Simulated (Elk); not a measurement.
# One run on GaFe₃ (Pm-3m): spin–orbit coupling with moments along z; Kerr spectrum broadened by 0.4 eV

The calculation used DFT, PBE, all-electron APW+lo, Dirac cores, scalar-relativistic bands with second-variational spin-orbit coupling in Elk 11.2.3 with local patches.

Command: `OMP_NUM_THREADS=2 elk`

```
tasks
  0
  15

xctype
  20

rgkmax
  7.5

gmaxvr
  14.0

lmaxapw
  9

lmaxo
  7

lmaxi
  2

nrmtscf
  1.5

nempty
  14

epspot
  1e-06

epsengy
  1e-05

maxscl
  160

lradstp
  4

swidth
  0.0011025

reducebf
  0.5

spinpol
  .true.

cmagz
  .true.

spinorb
  .true.

sppath
  './'

avec
  6.99387638724 0.00000000000 0.00000000000
  0.00000000000 6.99387638724 0.00000000000
  0.00000000000 0.00000000000 6.99387638724

atoms
  2
  'Ga.in'
  1
  0.000000000000 0.000000000000 0.000000000000   0.00000 0.00000 0.00000
  'Fe.in'
  3
  0.000000000000 0.500000000000 0.500000000000   0.00000 0.00000 -0.50000
  0.500000000000 0.000000000000 0.500000000000   0.00000 0.00000 -0.50000
  0.500000000000 0.500000000000 0.000000000000   0.00000 0.00000 -0.50000

ngridk
  8 8 8

wplot
  90 100 1
  0 0.33
```

Muffin-tin radii in the species files: Fe 2.27, Ga 2.27 bohr. Elk works in atomic units; in this build a moment starts against its seed field.

Run 2 in the same folder changes elk.in so:

```diff
 tasks
-  0
+  1
   15
+  120
 
 epspot
-  1e-06
+  0.0001
 
 epsengy
-  1e-05
+  0.001
 
 maxscl
-  160
+  25
 
 ngridk
-  8 8 8
+  12 12 12
```

Run 3 in the same folder changes elk.in so:

```diff
 tasks
-  1
-  15
-  120
+  122
 
 swidth
-  0.0011025
+  0.0147
 
 spinorb
+  .true.
+
+intraband
   .true.
```

LSJ.OUT:

```
Expectation values are computed only over the muffin-tin

Species : 1 (Ga)
 atom : 1
  L :   0.3049006787E-19  0.3269962313E-20  0.6082072230E-04
  S :  -0.2062652406E-20 -0.6454496782E-21 -0.5988530798E-01
  J :   0.2842741547E-19  0.2624512635E-20 -0.5982448726E-01

Species : 2 (Fe)
 atom : 1
  L :  -0.1492671053E-17  0.6217925505E-17  0.6014741008E-01
  S :   0.1558603922E-19 -0.1981034236E-19   1.211505296    
  J :  -0.1477085014E-17  0.6198115163E-17   1.271652706    
 atom : 2
  L :  -0.6217925505E-17 -0.1492671053E-17  0.6014741008E-01
  S :   0.1981034236E-19  0.1558603922E-19   1.211505296    
  J :  -0.6198115163E-17 -0.1477085014E-17   1.271652706    
 atom : 3
  L :   0.4866362412E-18  0.2163241495E-18  0.5648605723E-01
  S :   0.5062868799E-20 -0.2948429071E-19   1.211798216    
  J :   0.4916991100E-18  0.1868398588E-18   1.268284273
```

PLASMA_11.OUT:

```
  0.1329018202     : plasma frequency
```

INFO.OUT of the last self-consistent run:

```
┌─────────────────────────┐
│ Elk code version 11.2.3 │
└─────────────────────────┘

All units are atomic (Hartree, Bohr, etc.)

┌──────────────────────────────────────────┐
│ Ground-state run resuming from STATE.OUT │
└──────────────────────────────────────────┘

Lattice vectors :
   6.993876387       0.000000000       0.000000000
   0.000000000       6.993876387       0.000000000
   0.000000000       0.000000000       6.993876387

Reciprocal lattice vectors :
  0.8983838088       0.000000000       0.000000000
   0.000000000      0.8983838088       0.000000000
   0.000000000       0.000000000      0.8983838088

Unit cell volume      :    342.1006162
Brillouin zone volume :   0.7250797038

Muffin-tin inner radius fraction :   0.1000000000E-01

Nuclei treated as point charges

Species : 1 (Ga)
 parameters loaded from : Ga.in
 name : gallium
 nuclear charge    :   -31.00000000
 electronic charge :    31.00000000
 atomic mass :    127097.2539
 muffin-tin radius :    2.270000000
 number of radial points in muffin-tin :    749
 inner part over the whole radius :   0.9667595684E-02
 number on inner part of muffin-tin    :    533
 approximate nuclear radius :   0.7562051033E-04
 number of mesh points to nuclear radius :    269
 atomic positions (lattice), magnetic fields (Cartesian) :
  1 :   0.00000000  0.00000000  0.00000000    0.00000000  0.00000000  0.00000000

Species : 2 (Fe)
 parameters loaded from : Fe.in
 name : iron
 nuclear charge    :   -26.00000000
 electronic charge :    26.00000000
 atomic mass :    101799.2075
 muffin-tin radius :    2.270000000
 number of radial points in muffin-tin :    749
 inner part over the whole radius :   0.9916252753E-02
 number on inner part of muffin-tin    :    533
 approximate nuclear radius :   0.7160107270E-04
 number of mesh points to nuclear radius :    264
 atomic positions (lattice), magnetic fields (Cartesian) :
  1 :   0.00000000  0.50000000  0.50000000    0.00000000  0.00000000  0.00000000
  2 :   0.50000000  0.00000000  0.50000000    0.00000000  0.00000000  0.00000000
  3 :   0.50000000  0.50000000  0.00000000    0.00000000  0.00000000  0.00000000

Total number of atoms per unit cell :    4
Total muffin-tin volume :    195.9865068
 ratio of muffin-tin to unit cell volume :   0.5728914171

Spin treatment :
 spin-polarised
 spin-orbit coupling
 global magnetic field (Cartesian) :    0.000000000       0.000000000       0.000000000
 collinear magnetisation in z-direction

Number of Bravais lattice symmetries :   48
Number of crystal symmetries         :    8
Crystal has inversion symmetry
Real symmetric eigensolver will be used

k-point grid :     12    12    12
k-point offset :    0.000000000       0.000000000       0.000000000
k-point set is reduced with full crystal symmetry group
Total number of k-points :      266

Muffin-tin radius times maximum |G+k| :    7.500000000
 using average radius
Maximum |G+k| for APW functions       :    3.303964758
Maximum (1/2)|G+k|²                   :    5.458091560
Maximum |G| for potential and density :    14.00000000
Constant for pseudocharge density :    8
 order of it for each species :   15  15
 order of it for pair densities of each species (exact exchange by exxq0 0: 16) :   11  11
Radial integration step length :    4

G-vector grid sizes :     32    32    32
Number of G-vectors :    15791

Maximum angular momentum used for
 APW functions            :    9
 outer part of muffin-tin :    7
 inner part of muffin-tin :    2

Total nuclear charge    :   -109.0000000
Total core charge       :    48.00000000
Total valence charge    :    61.00000000
Total excess charge     :    0.000000000
Total electronic charge :    109.0000000

Effective Wigner radius, rₛ :   0.9082657057

Number of empty states         :     56
Total number of valence states :    174
Total number of core states    :     48

Third-order local-orbitals added for an l without core states : T
Total number of local-orbitals :     88

Exchange-correlation functional :     20     0     0
 Perdew-Burke-Ernzerhof, Phys. Rev. Lett. 77, 3865 (1996)
 gradient requirement :    1
 generalised gradient approximation (GGA)

Smearing type :    3
 Fermi-Dirac
Smearing width :   0.1102500000E-02
Effective electronic temperature (K) :    348.1419648

Mixing type :    3
 Broyden mixing, J. Phys. A: Math. Gen. 17, L317 (1984)

Potential read in from STATE.OUT

┌──────────────────────────────┐
│ Self-consistent loop started │
└──────────────────────────────┘

┌─────────────────┐
│ Loop number : 1 │
└─────────────────┘

Energies :
 Fermi                       :     0.31506603678513
 sum of occupied eigenvalues :     -3321.5712560555
 electron kinetic            :      5852.6948356789
 core electron kinetic       :      5297.5735069408
 Coulomb                     :     -11371.660671438
 Coulomb potential           :     -8857.8589945982
 nuclear-nuclear             :     -976.60173453175
 electron-nuclear            :     -11966.278417208
 Hartree                     :      1571.2194803022
 Madelung                    :     -6942.7311741388
 xc potential                :     -316.03776375068
 xc effective B-field        :    -0.36995041381642
 external B-field            :      0.0000000000000
 exchange                    :     -238.44364353564
 correlation                 :     -5.1397266759213
 electron entropic           :    -0.17577306120182E-03
 total energy                :     -5762.5493817436
 (external B-field energy excluded from total)

Density of states at Fermi energy :    43.92723522
 (states/Hartree/unit cell)

Estimated indirect band gap :   0.3955428152E-04
 from k-point 220 to k-point 2
Estimated direct band gap   :   0.4317353324E-02
 at k-point 39

Charges :
 core                        :    48.00000000
 valence                     :    61.00000000
 interstitial                :    5.247251802
 muffin-tins (core leakage)
  species : 1 (Ga)
   atom 1                    :    29.54906934     (  0.1498793319E-02)
  species : 2 (Fe)
   atom 1                    :    24.73453833     ( -0.7632531194E-06)
   atom 2                    :    24.73453833     ( -0.7632531194E-06)
   atom 3                    :    24.73460220     ( -0.7632531371E-06)
 total in muffin-tins        :    103.7527482
 total calculated charge     :    108.9980182
 total charge                :    109.0000000
 error                       :   0.1981794770E-02

Moments :
 interstitial                :  -0.1064547045
 muffin-tins
  species : 1 (Ga)
   atom 1                    :  -0.1198639066
  species : 2 (Fe)
   atom 1                    :    2.422260239
   atom 2                    :    2.422260239
   atom 3                    :    2.422867876
 total in muffin-tins        :    7.147524447
 total moment                :    7.041069742

┌─────────────────┐
│ Loop number : 2 │
└─────────────────┘

Energies :
 Fermi                       :     0.31506988398790
 sum of occupied eigenvalues :     -3321.5708587371
 electron kinetic            :      5852.6899392874
 core electron kinetic       :      5297.5716480034
 Coulomb                     :     -11371.659581134
 Coulomb potential           :     -8857.8596594559
 nuclear-nuclear             :     -976.60173453175
 electron-nuclear            :     -11966.275544335
 Hartree                     :      1571.2176977324
 Madelung                    :     -6942.7297514065
 xc potential                :     -316.03166453585
 xc effective B-field        :    -0.36995291828620
 external B-field            :      0.0000000000000
 exchange                    :     -238.44352662455
 correlation                 :     -5.1397266167076
 electron entropic           :    -0.17577292945344E-03
 total energy                :     -5762.5530708613
 (external B-field energy excluded from total)

Density of states at Fermi energy :    43.92735423
 (states/Hartree/unit cell)

Estimated indirect band gap :   0.3402184351E-04
 from k-point 220 to k-point 2
Estimated direct band gap   :   0.4319285109E-02
 at k-point 39

Charges :
 core                        :    48.00000000
 valence                     :    61.00000000
 interstitial                :    5.247311498
 muffin-tins (core leakage)
  species : 1 (Ga)
   atom 1                    :    29.54910307     (  0.1498791698E-02)
  species : 2 (Fe)
   atom 1                    :    24.73450949     ( -0.7632530021E-06)
   atom 2                    :    24.73450949     ( -0.7632530021E-06)
   atom 3                    :    24.73456645     ( -0.7632534995E-06)
 total in muffin-tins        :    103.7526885
 total calculated charge     :    108.9980182
 total charge                :    109.0000000
 error                       :   0.1981794729E-02

Moments :
 interstitial                :  -0.1064511755
 muffin-tins
  species : 1 (Ga)
   atom 1                    :  -0.1198645929
  species : 2 (Fe)
   atom 1                    :    2.422268325
   atom 2                    :    2.422268325
   atom 3                    :    2.422879408
 total in muffin-tins        :    7.147551466
 total moment                :    7.041100291

RMS change in Kohn-Sham potential (target) :   0.5342509841E-03 (  0.1000000000E-03)
Absolute change in total energy (target)   :   0.3689117663E-02 (  0.1000000000E-02)

[... loops left out ...]

┌─────────────────┐
│ Loop number : 5 │
└─────────────────┘

Energies :
 Fermi                       :     0.31516791832614
 sum of occupied eigenvalues :     -3321.5635017309
 electron kinetic            :      5852.6731520622
 core electron kinetic       :      5297.5729792548
 Coulomb                     :     -11371.641648888
 Coulomb potential           :     -8857.8716145688
 nuclear-nuclear             :     -976.60173453175
 electron-nuclear            :     -11966.227197958
 Hartree                     :      1571.1872836020
 Madelung                    :     -6942.7058416033
 xc potential                :     -315.99514857807
 xc effective B-field        :    -0.37011025851789
 external B-field            :      0.0000000000000
 exchange                    :     -238.44159185345
 correlation                 :     -5.1397195711739
 electron entropic           :    -0.17597808372192E-03
 total energy                :     -5762.5499842282
 (external B-field energy excluded from total)

Density of states at Fermi energy :    44.01329558
 (states/Hartree/unit cell)

Estimated indirect band gap :   0.1124593639E-03
 from k-point 2 to k-point 150
Estimated direct band gap   :   0.4395646640E-02
 at k-point 39

Charges :
 core                        :    48.00000000
 valence                     :    61.00000000
 interstitial                :    5.248359936
 muffin-tins (core leakage)
  species : 1 (Ga)
   atom 1                    :    29.54979824     (  0.1498821423E-02)
  species : 2 (Fe)
   atom 1                    :    24.73390162     ( -0.7632532757E-06)
   atom 2                    :    24.73390162     ( -0.7632532757E-06)
   atom 3                    :    24.73403858     ( -0.7632534764E-06)
 total in muffin-tins        :    103.7516401
 total calculated charge     :    108.9980182
 total charge                :    109.0000000
 error                       :   0.1981842432E-02

Moments :
 interstitial                :  -0.1064478173
 muffin-tins
  species : 1 (Ga)
   atom 1                    :  -0.1198517147
  species : 2 (Fe)
   atom 1                    :    2.422848104
   atom 2                    :    2.422848104
   atom 3                    :    2.423405110
 total in muffin-tins        :    7.149249604
 total moment                :    7.042801787

RMS change in Kohn-Sham potential (target) :   0.7570501515E-04 (  0.1000000000E-03)
Absolute change in total energy (target)   :   0.8644203072E-03 (  0.1000000000E-02)

Convergence targets achieved

┌─────────────────┐
│ Loop number : 6 │
└─────────────────┘

Energies :
 Fermi                       :     0.31518622674011
 sum of occupied eigenvalues :     -3321.5626217974
 electron kinetic            :      5852.6718128737
 core electron kinetic       :      5297.5730045803
 Coulomb                     :     -11371.640452073
 Coulomb potential           :     -8857.8726450177
 nuclear-nuclear             :     -976.60173453175
 electron-nuclear            :     -11966.223720782
 Hartree                     :      1571.1850032407
 Madelung                    :     -6942.7041295638
 xc potential                :     -315.99173533057
 xc effective B-field        :    -0.37016183177952
 external B-field            :      0.0000000000000
 exchange                    :     -238.44146825918
 correlation                 :     -5.1397171800044
 electron entropic           :    -0.17605577920661E-03
 total energy                :     -5762.5500006939
 (external B-field energy excluded from total)

Density of states at Fermi energy :    44.04644212
 (states/Hartree/unit cell)

Estimated indirect band gap :   0.1497301841E-03
 from k-point 2 to k-point 150
Estimated direct band gap   :   0.4414577947E-02
 at k-point 39

Charges :
 core                        :    48.00000000
 valence                     :    61.00000000
 interstitial                :    5.248450824
 muffin-tins (core leakage)
  species : 1 (Ga)
   atom 1                    :    29.54986339     (  0.1498831135E-02)
  species : 2 (Fe)
   atom 1                    :    24.73389115     ( -0.7632531318E-06)
   atom 2                    :    24.73389115     ( -0.7632531318E-06)
   atom 3                    :    24.73390348     ( -0.7632534267E-06)
 total in muffin-tins        :    103.7515492
 total calculated charge     :    108.9980182
 total charge                :    109.0000000
 error                       :   0.1981849175E-02

Moments :
 interstitial                :  -0.1064809152
 muffin-tins
  species : 1 (Ga)
   atom 1                    :  -0.1198444995
  species : 2 (Fe)
   atom 1                    :    2.423006866
   atom 2                    :    2.423006866
   atom 3                    :    2.423623510
 total in muffin-tins        :    7.149792743
 total moment                :    7.043311828

┌──────────────────────────────┐
│ Self-consistent loop stopped │
└──────────────────────────────┘

Warning : the lowest level lies among the core levels :   -2.927288381      -3.096958131

Warning : core states of species 1 leak from the muffin-tin :   0.1498831135E-02

Wrote STATE.OUT
```

Site moments (μB): Ga1 -0.12, Fe2 2.42, Fe3 2.42, Fe4 2.42. Cell moment 7.04 μB.

Elk makes no search for lower states. An unnamed-code run of the same cell ends with similar spin moments, but no second code checked the orbital moments or the optical spectrum, which moves with the basis, the empty states and the mesh. None of this fixes the real material's magnetic order: only patterns that fit the cell were computed, at zero temperature, with a functional that can overstate moments.

It took 27 min on 2 threads of Arm Neoverse N1, with other jobs on the host, peak memory 0.85 GiB.
